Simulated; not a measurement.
# CoPd (R-3m): notebook

Aim: see how the results for CoPd move with the level of theory and the settings. Levels: LDA, PBEsol. Tasks: band structure.

All numbers are computed with an electronic-structure code; they aren't measurements. Logs are shortened: lines on timing, memory, paths and dates and some standing lists are left out, and cuts for length are marked.

**1. Starting point**

It takes space group R-3m (No. 166, trigonal). The conventional cell has a = 2.692 Å, b = 2.692 Å, c = 12.882 Å, α = 90.00°, β = 90.00°, γ = 120.00°. Pd (site symmetry -3m) is surrounded by 6 Co at 2.65 Å and 6 Pd at 2.69 Å. Around Co (site symmetry -3m) lie 6 Pd at 2.65 Å and 6 Co at 2.69 Å.

The cell comes from a database or a generator and needn't be the stable form of this composition.

**2. Band structure, LDA, collinear spin, ferromagnetic start**

File input.yaml:

```yaml
crystal:
  lattice:
    - [1.3459330638, 0.7770748167, 4.2939193827]
    - [-1.3459330638, 0.7770748167, 4.2939193827]
    - [0.0, -1.5541496334, 4.2939193827]
  atoms:
    - { symbol: Pd, position: [0.5, 0.5, 0.5] }
    - { symbol: Co, position: [0.0, 0.0, 0.0], spin: 2.0 }
kpoints:
  mp_grid: { grid: [11, 11, 11] }
  band_path:
    path:
      - [0.0, 0.0, 0.0]
      - [0.5, 0.0, 0.0]
      - [0.5, 0.1885003314, -0.1885003314]
    npoints: 10
scf:
  occupations: { method: fermi_dirac, width: 0.05 }
hamiltonian:
  xc: lda
  pseudopotentials: { kind: all_electron, lapw: { basis_error: 0.001 } }
magnetization:
  spin_polarized: true
output:
  forces: true
  stress: true
  eigenvalues: true
```

Potentials or basis: all-electron LAPW, scalar-relativistic.

Run with:

```bash
$ dft run input.yaml --threads 2 --pin off --max-ram 6144MiB --backend cpu --events-out ev --progress --plain --runs-dir out
```

Log:

```text
Warning: RAYON_NUM_THREADS=2 ignored (pool sized by the plan → 2); use --threads N
LAPW: plane waves up to 8.569 Å⁻¹, error target 1.0e-3 eV per atom; small_component_spin mean_spin; Co in spheres of 1.305 Å, 17 of its electrons in bands, Dirac shells []; Pd in spheres of 1.346 Å, 28 of its electrons in bands, Dirac shells [] (how accurate: hamiltonian.pseudopotentials.lapw.basis_error, Limitations)
Engine: dft, aarch64-unknown-linux-gnu
Pseudopotentials: kind: all_electron
Pseudopotential: Pd, LAPW, valence charge 28, lapw/all_electron/scalar/gaussian/Pd, Koelling and Harmon's equation, gaussian nucleus
Pseudopotential: Co, LAPW, valence charge 17, lapw/all_electron/scalar/gaussian/Co, Koelling and Harmon's equation, gaussian nucleus
Functional definition: SPW92
  exchange = slater_x
  correlation = pw_c
Crystal: 2 atoms, lattice volume = 26.946 Å³
Basis set: ecut = 279.7890546902209 eV, 275 PW (Γ), FFT grids on a1−a3, a2−a3, a3, exchange–correlation at level 2
Bands: 29, of which v1, the nominal top of the filled ones, is band 23 counted from 1 (22 counted from 0)
Symmetry: 12 space group operations
Space group: R-3m (ITA 166), of the structure as read, at distance tolerance 3.0e-5 Å
Magnetic group: BNS 166.97 (UNI 1327), of the structure as read, at distance tolerance 3.0e-5 Å
k-points: 146 of 1331
Non-local potential: Pd, projectors of the file, none
Non-local potential: Co, projectors of the file, none
Initial density: superposition of atomic densities (chi_scale 0.1, normalization cell)
Starting moments: Σ|m| = 2 μB on 1 of 2 sites
Initial wavefunctions: plane waves of lowest kinetic energy (no species holds an atomic orbital)
Functional: x = slater, c = lda
iter 1 solved again at ethr=4.46e-2 eV; its pass at ethr=1.00e-1 eV (dr2=2.01e1 eV) is discarded
SCF iter   1: F=—  HF=-175036.001729 eV  |F-HF|=—  |Δ(HF+E_count)|=         —  Δρ=1.09e-1 (↑5.99e-2 ↓1.09e-1)  dr2=2.01e1  dr2_m=3.54e-1  M=0.888 μB ∫|m|=0.916 μB  β_m=0.30  ethr=4.46e-2  ⟨swp⟩=2.0  Hψ=53989  notcnv=0
Mixer restart at iter 1: flushing history
preconditioner: auto → Kerker (q_TF=auto, 2.972 Å⁻¹)  [metal: Δε(μ)=0.003 eV  Ē_g=9.799 eV  σ=0.050 eV  W_gap=0.02  n_scr=16 (ndim 8)  ℏωp=31.2 eV  f_vac=0.000  D(μ)=3.93/eV (n_scr^D=60)]
spin=Collinear: Kerker preconditioning applied to the charge; magnetization (m = ρ↑ − ρ↓) channel mixes plain (no charge-response kernel on spin).
iter 2 solved again at ethr=1.43e-3 eV; its pass at ethr=4.46e-2 eV (dr2=6.42e-1 eV) is discarded
SCF iter   2: F=—  HF=-175033.568157 eV  |F-HF|=—  |Δ(HF+E_count)|=    2.43e0  Δρ=3.20e-2 (↑1.39e-2 ↓3.20e-2)  dr2=6.43e-1  dr2_m=7.06e-2  M=2.200 μB ∫|m|=2.291 μB  β_m=0.25  ethr=1.43e-3  ⟨swp⟩=2.1  Hψ=42282  notcnv=0
[... 9 lines left out ...]
SCF iter  10: F=—  HF=-175032.482055 eV  |F-HF|=—  |Δ(HF+E_count)|=   4.28e-4  Δρ=2.48e-4 (↑2.48e-4 ↓1.68e-4)  dr2=5.44e-5  dr2_m=6.05e-6  M=2.168 μB ∫|m|=2.319 μB  β_m=0.80  ethr=6.72e-8  ⟨swp⟩=3.0  Hψ=25902  notcnv=0
SCF iter  11: F=—  HF=-175032.482050 eV  |F-HF|=—  |Δ(HF+E_count)|=   5.93e-6  Δρ=9.08e-5 (↑2.05e-5 ↓9.08e-5)  dr2=4.31e-6  dr2_m=4.77e-7  M=2.169 μB ∫|m|=2.320 μB  β_m=0.74  ethr=6.72e-8  ⟨swp⟩=2.2  Hψ=23880  notcnv=0
SCF iter  12: F=—  HF=-175032.482046 eV  |F-HF|=—  |Δ(HF+E_count)|=   3.67e-6  Δρ=1.83e-5 (↑4.44e-6 ↓1.83e-5)  dr2=3.38e-7  dr2_m=1.47e-8  M=2.169 μB ∫|m|=2.320 μB  β_m=0.84  ethr=9.58e-9  ⟨swp⟩=2.0  Hψ=23832  notcnv=0
SCF iter  13: F=—  HF=-175032.482046 eV  |F-HF|=—  |Δ(HF+E_count)|=   2.79e-9  Δρ=5.61e-6 (↑2.21e-6 ↓5.61e-6)  dr2=4.61e-8  dr2_m=8.53e-10  M=2.168 μB ∫|m|=2.320 μB  β_m=0.89  ethr=7.50e-10  ⟨swp⟩=2.0  Hψ=23832  notcnv=0
SCF iter  14: F=-175032.482046 eV  HF=-175032.482046 eV  |F-HF|=2.82e-8  |Δ(HF+E_count)|=   3.46e-9  Δρ=2.77e-6 (↑6.85e-7 ↓2.77e-6)  dr2=9.54e-9  dr2_m=3.08e-10  M=2.168 μB ∫|m|=2.320 μB  ethr=1.03e-10  ⟨swp⟩=2.0  Hψ=23832  notcnv=0
SCF 1 converged in 14 iterations: F = -175032.482046 eV  dr2 = 9.54e-9
NSCF: frozen V_eff on 21 k-points
SCF converged after 14 iterations
Magnetization: 2.1685 μB (23.5842 up, 21.4158 down)
Absolute magnetization: 2.3197 μB (∫|ρ↑−ρ↓|)
Spin contamination: 0.0501 ħ² per cell (⟨S²⟩ above its minimum at these occupations)
Per-site moments (μB) at R_I (Å): [(0.29642079335081206, 1.3459330437473638), (1.925779055225691, 1.304504050377152)]
Free energy (F): -175032.482046 eV
Harris-Foulkes:  -175032.482046 eV  (|F-HF|=2.82e-8)
Internal energy: -175032.464607 eV  (E = F + TS)
E sigma→0 (E₀):  -175032.473327 eV
Entropy (-TS):   -0.017439 eV (-8.719 meV/atom)
Fermi energy:    19.166689 eV
--- Per-component energies (eV) ---
  E_band       = -3444.681450
  E_kinetic    = 181515.756901
  E_xc         = -5351.700423
  E_electrostatic = -351196.521085  (all electrons and nuclei)
  E_smearing   = -0.017439  (= −TS)
  E_closure    = 0.000000  (closes the sum)
  E_atoms      = -175018.332288  (free atoms, spherical and without spin; not in F)
  Σ components = -175032.482046   (vs F -175032.482046, Δ=0.00e0)
  Basis errors (estimates in eV, not in F): energy 2.4e-4 per atom: plane waves 1.9e-4 (9.7e-5 summed), levels above the bands 6.0e-100, relativity 3.9e-9, radial functions 5.1e-5, core shells 1.1e-7; eigenvalues (radial functions only) 4.4e-6; not estimated: angular momenta, meshes, grids; target (lapw.basis_error) 1.0e-3; muffin-tin radii Co 1.305 Å, Pd 1.346 Å
--- Forces (eV/Å), atoms counted from 1 ---
  atom   1  Pd     0.00000000    -0.00000000     0.00000000
  atom   2  Co     0.00000000     0.00000000     0.00000000
  max |Σ_I F_I| component: 1.84e-30 eV/Å
--- Stress (GPa, compression-positive) ---
      -16.520560      -0.000000      -0.000000
       -0.000000     -16.520560      -0.000000
       -0.000000      -0.000000     -15.742930
  P = ⅓ Tr σ = -16.2614 GPa (-162.614 kbar)
--- Band table (eV; the first three rows and the last of 292) ---
  k-point 0 ↑: bands = ["-305.9239", "-305.8924", "-305.8924", "-305.8528", "-305.8528", "-76.1194", "-65.3541", "-39.8616", "-39.6891", "-39.6891", "-31.2034", "-30.8998", "-30.8998", "11.0780", "13.5904", "15.7954", "15.7954", "16.3903", "16.3903", "16.4319", "17.4859", "17.4859", "18.4413", "18.4413", "19.4672", "25.4560", "36.1770", "38.2024", "39.3823"]
  k-point 1 ↑: bands = ["-305.9239", "-305.8924", "-305.8924", "-305.8528", "-305.8528", "-76.1184", "-65.3502", "-39.8604", "-39.6974", "-39.6912", "-31.1995", "-30.9321", "-30.9077", "11.3481", "13.7816", "15.6733", "15.9563", "16.2541", "16.4587", "16.4943", "17.4013", "17.5186", "17.6004", "18.3807", "20.5589", "25.5485", "36.0759", "37.4824", "38.3333"]
  k-point 2 ↑: bands = ["-305.9239", "-305.8924", "-305.8924", "-305.8528", "-305.8528", "-76.1157", "-65.3397", "-39.8572", "-39.7196", "-39.6968", "-31.1889", "-31.0183", "-30.9286", "12.1062", "14.2485", "15.4308", "15.8301", "16.3423", "16.6090", "16.6841", "16.8056", "17.2683", "17.6417", "18.2207", "22.0761", "25.9452", "33.3483", "36.6976", "37.5257"]
  k-point 145 ↓: bands = ["-305.8467", "-305.8232", "-305.8232", "-305.7953", "-305.7953", "-73.9045", "-65.0982", "-37.6816", "-37.5678", "-37.5608", "-30.9151", "-30.6966", "-30.6721", "13.1977", "13.5936", "15.7886", "16.0503", "16.4119", "17.3265", "17.7911", "18.4801", "18.5353", "18.6583", "19.4101", "19.5343", "32.9005", "34.7438", "36.6658", "38.1056"]
```

bands.tsv:

```text
[... 30 lines left out ...]
```

Run time: 65 s. Hardware: 2 threads of Arm Neoverse V1, shared host; peak memory 0.89 GiB.

Results:

```yaml
Free_energy: -175032.4820 eV
Pressure: -16.3 GPa
Band_gap_along_the_path: none (metal or under the smearing width)
Net_moment: 2.17 μB per cell
Absolute_moment: 2.32 μB per cell
Site_moments: Pd +0.30; Co +1.93 μB
```

Levels at the corners of the path, in eV from the Fermi level:
Spin up:
| point | band 21 | band 22 | band 23 | band 24 | band 25 | band 26 |
| --- | --- | --- | --- | --- | --- | --- |
| Γ | -1.68 | -1.68 | -0.73 | -0.73 | 0.30 | 6.29 |
| L | -2.02 | -1.05 | -0.20 | 1.97 | 3.03 | 7.49 |
| B1 | -1.79 | -1.03 | -0.81 | 4.34 | 5.23 | 6.36 |
Spin down:
```
point  band 19  band 20  band 21  band 22  band 23  band 24
    Γ    -1.83    -1.38    -0.22    -0.22     0.41     0.70
    L    -1.88    -0.98    -0.13     0.01     0.90     2.99
   B1    -1.10    -0.50    -0.34     0.32     0.61     4.97
```

**3. Band structure, PBEsol, collinear spin, ferromagnetic start**

input.yaml: that of step 2 with these lines changed.

```diff
@@ -19,3 +19,3 @@
 hamiltonian:
-  xc: lda
+  xc: pbesol
   pseudopotentials: { kind: all_electron, lapw: { basis_error: 0.001 } }
```

Potentials or basis: all-electron LAPW, scalar-relativistic.

Run with:

```bash
$ dft run input.yaml --threads 2 --pin off --max-ram 6144MiB --backend cpu --events-out ev --progress --plain --runs-dir out
```

It took 63 s on 2 threads of Arm Neoverse V1, shared host; peak memory 0.89 GiB.

It converged, with:

| Quantity | Value |
| --- | --- |
| Free energy | -175124.6737 eV |
| Pressure | -10.1 GPa |
| Band gap along the path | none (metal or under the smearing width) |
| Net moment | 2.19 μB per cell |
| Absolute moment | 2.39 μB per cell |
| Site moments | Pd +0.29; Co +1.97 μB |

Stress tensor (GPa, compression positive):
```
-10.56   0.00   0.00
  0.00 -10.56   0.00
  0.00   0.00  -9.19
```

Levels at the corners of the path, in eV from the Fermi level:
Spin up:
| point | band 20 | band 21 | band 22 | band 23 | band 24 | band 25 | band 26 | band 27 |
| --- | --- | --- | --- | --- | --- | --- | --- | --- |
| Γ | -2.81 | -1.78 | -1.78 | -0.81 | -0.81 | 0.26 | 6.27 | 16.95 |
| L | -2.17 | -2.14 | -1.17 | -0.23 | 1.91 | 2.99 | 7.46 | 9.23 |
| B1 | -1.92 | -1.87 | -1.13 | -0.90 | 4.28 | 5.19 | 6.34 | 6.50 |
Spin down:
| point | band 17 | band 18 | band 19 | band 20 | band 21 | band 22 | band 23 | band 24 | band 25 | band 26 |
| --- | --- | --- | --- | --- | --- | --- | --- | --- | --- | --- |
| Γ | -3.07 | -1.83 | -1.83 | -1.41 | -0.22 | -0.22 | 0.29 | 0.74 | 0.74 | 6.85 |
| L | -2.72 | -1.92 | -1.87 | -1.00 | -0.08 | 0.00 | 0.91 | 2.95 | 3.15 | 8.01 |
| B1 | -3.43 | -3.04 | -1.11 | -0.51 | -0.34 | 0.35 | 0.59 | 4.86 | 5.57 | 6.79 |
